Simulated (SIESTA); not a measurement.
Runs of SIESTA 5.4.2 on TlCl. Symmetry: Pm-3m, No. 221, cubic system. The conventional cell has a = 3.834 Å, b = 3.834 Å, c = 3.834 Å, α = 90.00°, β = 90.00°, γ = 90.00°. Tl (site symmetry m-3m) has 8 Cl at 3.32 Å as nearest neighbours. Cl (site symmetry m-3m) is surrounded by 8 Tl at 3.32 Å. 

| level | potentials or basis | pressure (GPa) |
| --- | --- | --- |
| WC | PseudoDojo 0.4 standard (PBEsol files), DZP (energy shift 0.003 Ry; two zetas on semicore shells) | -1.5 |
| PW91 | PseudoDojo 0.4 standard (PBE files), DZP (energy shift 0.003 Ry; two zetas on semicore shells) | (b) |
| RPBE | PseudoDojo 0.4 standard (PBE files), DZP (energy shift 0.003 Ry; two zetas on semicore shells) | 3.3 |
| PBEsol | PseudoDojo 0.4 standard (PBEsol files), DZP (energy shift 0.003 Ry; two zetas on semicore shells) | -1.4 |
| AM05 | PseudoDojo 0.4 standard (PBEsol files), DZP (energy shift 0.003 Ry; two zetas on semicore shells) | -0.3 |
| BLYP | PseudoDojo 0.4 standard (PBE files), DZP (energy shift 0.003 Ry; two zetas on semicore shells) | 3.7 |
| revPBE | PseudoDojo 0.4 standard (PBE files), DZP (energy shift 0.003 Ry; two zetas on semicore shells) | (a) |

Alike in all rows: task band structure; no spin polarisation; cell as given; k mesh 7 × 7 × 7; smearing fermi-dirac 0.05 eV; grid cutoff 800 Ry; energy shift 0.003 Ry.

Question: Estimate the missing entries.

Answer: (a) 2.8; (b) 1.0.

Caveats: the basis of atomic orbitals isn't converged, which shifts pressures, moduli and gaps; the potentials were made for another functional, which shifts forces and pressure (some runs).

Runs at the PBE level aren't shown here.

Wall time of the runs with 2 atoms in the input: BLYP band structure, 56 s; WC band structure, 56 s; PBEsol band structure, 56 s; revPBE band structure, 56 s; PW91 band structure, 56 s; AM05 band structure, 57 s; RPBE band structure, 63 s. They ran on one thread of Arm Neoverse V2. Launch command of the longest: `siesta < TlCl.fdf > TlCl.out 2>&1`. This isn't a like-for-like benchmark. The hosts were shared with other jobs.
